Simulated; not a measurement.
# ¹⁷O NMR of the central transition in CaH₁₂Cl₂O₆

Cell: a Materials Project structure (computed, not necessarily an observed phase), taken as it stands.

Space group P321 (No. 150); a = 7.8841, c = 4.0303 Å, γ = 120.00°.

```csv
site,Wyckoff,site symmetry,x,y,z
Ca,1a,32.,0.0000,0.0000,0.0000
H2,6g,1,0.1138,0.7657,0.5194
H8,6g,1,0.1001,0.4361,0.0996
Cl,2d,3..,0.6667,0.3333,0.6006
O16,3f,.2.,0.2147,0.2147,0.5000
O19,3e,.2.,0.6885,0.6885,0.0000
```

One atom of each set is listed.

Level of theory: DFT, PBE, plane waves and PAW, scalar-relativistic, 420 eV cutoff, Γ-centred 3×3×5 k-points, Fermi–Dirac smearing 0.02 eV.

¹⁷O has I = 5/2 and Q = -25.58 mb (Pyykkö 2018); at 14.1 T its Larmor frequency is ν₀ = 81.4 MHz. Only the quadrupole interaction is simulated: positions count from each site's isotropic chemical shift, and J coupling is left out, as are shift anisotropy and dipolar coupling, which fast spinning averages.

The O sites: O16 (3 atoms; 2 H at 0.99 Å, angle 105°; also 2 Ca at 2.63 Å); O19 (3 atoms; 2 H at 0.99 Å, angle 107°; also 1 Ca at 2.46 Å).

Fitted components of the simulated spectrum:

```tsv
component	|C_Q| (MHz)	η
A	8.23	0.80
B	9.19	0.71
```

Q: Which site most likely gives which component?

A: By the calculation, A is O16, B is O19. At O19 V_zz stands upright on the plane of its two bonds (within 1°).

Run time: the run behind this (21 atoms in its input) needed 19 s (wall time) on one thread of Intel Xeon Platinum 8259CL (Skylake/Cascade Lake), with a peak memory of 0.52 GiB. Command: `dft run input.yaml --threads 1 --pin off --max-ram 2560MiB --backend cpu --events-out ev --progress --plain --runs-dir out`. The host was shared with other jobs. The program was a development build.
